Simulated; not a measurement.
# Band edges of NaI (Fm-3m)

```
Na I
1.0
     0.00000    3.23335    3.23335
     3.23335    0.00000    3.23335
     3.23335    3.23335    0.00000
Na I
1 1
Direct
  0.00000 0.00000 0.00000
  0.50000 0.50000 0.50000
```

The conventional cell has a = 6.467 Å, b = 6.467 Å, c = 6.467 Å, α = 90.00°, β = 90.00°, γ = 90.00°. Around Na (atom 1) lie 6 I at 3.23 Å. Around I (atom 2) lie 6 Na at 3.23 Å.

Unless marked otherwise, the numbers come from r²SCAN, all-electron LAPW, scalar-relativistic. k mesh 6×6×6, fixed occupations, basis error target 1 meV/atom. The cell was relaxed by PAW under this functional.

Extrema are searched on a 10×10×10 mesh and refined by Newton steps; masses come from band slopes 0.005 Å⁻¹ away, 1/m* = (1/ħ²) d²E/dk², negative for holes (the finite step makes the lightest masses up to about 3 % heavy). k is in units of the reciprocal vectors.

**Question.** Where are the band edges, and is the gap direct?

**Answer.** The valence maximum lies at Gamma (0.000, 0.000, 0.000) and the conduction minimum at Gamma (0.000, 0.000, 0.000), so the generalised Kohn-Sham gap of 4.438 eV is direct. A further conduction extremum at X (0.000, -0.500, -0.500) lies 0.774 eV from the edge (3 equivalent points).

**Question.** What are the electron masses at the edge?

**Answer.** The principal masses are 0.282, 0.282, 0.282 mₑ. One valley has a density-of-states mass (m₁m₂m₃)^(1/3) = 0.282; the direction-averaged conductivity mass 3/Σ(1/mᵢ) is 0.282 mₑ.

**Question.** Several bands lie at or near the hole edge, or its surface isn't an ellipsoid. What are the masses by direction?

**Answer.** 

```json
{"direction": "100", "branch from the edge": "1", "its level at the point (eV from the edge)": "0.000", "m*/mₑ": "-1.6"}
{"direction": "100", "branch from the edge": "2", "its level at the point (eV from the edge)": "0.000", "m*/mₑ": "-1.6"}
{"direction": "100", "branch from the edge": "3", "its level at the point (eV from the edge)": "0.000", "m*/mₑ": "-0.416"}
{"direction": "110", "branch from the edge": "1", "its level at the point (eV from the edge)": "0.000", "m*/mₑ": "-7.95"}
{"direction": "110", "branch from the edge": "2", "its level at the point (eV from the edge)": "0.000", "m*/mₑ": "-1.6"}
{"direction": "110", "branch from the edge": "3", "its level at the point (eV from the edge)": "0.000", "m*/mₑ": "-0.345"}
{"direction": "111", "branch from the edge": "1", "its level at the point (eV from the edge)": "0.000", "m*/mₑ": "-3.42"}
{"direction": "111", "branch from the edge": "2", "its level at the point (eV from the edge)": "0.000", "m*/mₑ": "-3.42"}
{"direction": "111", "branch from the edge": "3", "its level at the point (eV from the edge)": "0.000", "m*/mₑ": "-0.326"}
{"direction": "11-2", "branch from the edge": "1", "its level at the point (eV from the edge)": "0.000", "m*/mₑ": "-3.69"}
{"direction": "11-2", "branch from the edge": "2", "its level at the point (eV from the edge)": "0.000", "m*/mₑ": "-2.18"}
{"direction": "11-2", "branch from the edge": "3", "its level at the point (eV from the edge)": "0.000", "m*/mₑ": "-0.342"}
```

**Question.** Along the Cartesian direction 001 the conduction slope is 0.1351 eV·Å one step out. What is it four steps out, and what does that say?

**Answer.** 0.539 eV·Å, 3.991 times the first; a parabola would give 4, so the band is nearly parabolic here.

**Question.** What electronic dielectric constant and refractive index follow from the same bands (independent particles)?

**Answer.** ε∞ = (3.41, 3.41, 3.41), so n ≈ √ε∞ = 1.85 (mean over directions) well under the gap and the normal reflectivity is ((n − 1)/(n + 1))² = 0.088. Local fields, left out here, lower ε∞ by several per cent.

**Question.** What gap does PAW give in the same cell?

**Answer.** 4.438 eV, 0 meV from the LAPW value.

**Question.** Cells strained by ±0.5 % (all lengths, zz alone, equal engineering shears γ in yz, zx, xy; ions relaxed) give deformation potentials. How do the edge levels move, in eV per unit strain against the centre of the top valence set?

**Answer.** 

```
point                  k        side  bands  level (eV)  d/dlnV  d/dε_zz   d/dγ  split/ε_zz  split/γ
Gamma     0.00 0.00 0.00     valence      3       0.000    0.00     0.00  0.00*        1.19     6.79
Gamma     0.00 0.00 0.00  conduction      1       4.438   -3.08    -3.08  0.00*           –        –
    X   0.00 -0.50 -0.50     valence      2      -0.763    1.37     0.57  0.00*        4.03     6.39
    X   0.00 -0.50 -0.50  conduction      1       5.213   -0.71    -1.22  0.00*           –        –
    X   -0.50 -0.50 0.00     valence      2      -0.763    1.37     2.99  0.00*        0.00     6.39
    X   -0.50 -0.50 0.00  conduction      1       5.213   -0.71     0.33  0.00*           –        –
    L    -0.50 0.00 0.00     valence      2      -0.293    0.63     0.63  -1.25        1.74     3.78
    L    -0.50 0.00 0.00  conduction      1       5.701   -0.45    -0.44  -1.54           –        –
    L  -0.50 -0.50 -0.50     valence      2      -0.293    0.63     0.63   3.75        1.74     0.00
    L  -0.50 -0.50 -0.50  conduction      1       5.701   -0.45    -0.44   4.61           –        –
```

For the triplet at Γ the single level moves against the pair by 3bε_zz and by 3√3 d (γ/2), so b = 0.40 eV and d = -2.61 eV.

Sets with another level within 0.15 eV are left out, since it mixes in under strain; the reference set stays in any case. Entries marked * vanish by symmetry to first order; what they show is the residue of the finite step. These cells use a basis error target of 0.5 meV/atom.

Limits of these numbers: no spin-orbit coupling on heavy atoms; semilocal gaps are low, and what follows the gap (onsets, screening, light masses) shifts with it; without spin-orbit coupling, bands that meet at the valence top are not the light and heavy holes of experiment; the frozen-core PAW files of the compared runs were fitted under PBE, their cores solved anew for this functional.

Cost: 12 timed runs behind this (inputs of 2 atoms) needed 6.3 to 38 s of wall time each (median 9 s), on one thread of Arm Neoverse V1. Of these: r2SCAN band structure, 38 s. Launch command: `dft run input.yaml --threads 1 --pin off --max-ram 3072MiB --backend cpu --events-out ev --progress --plain --runs-dir out`. The hosts were shared, and the program was a development build.
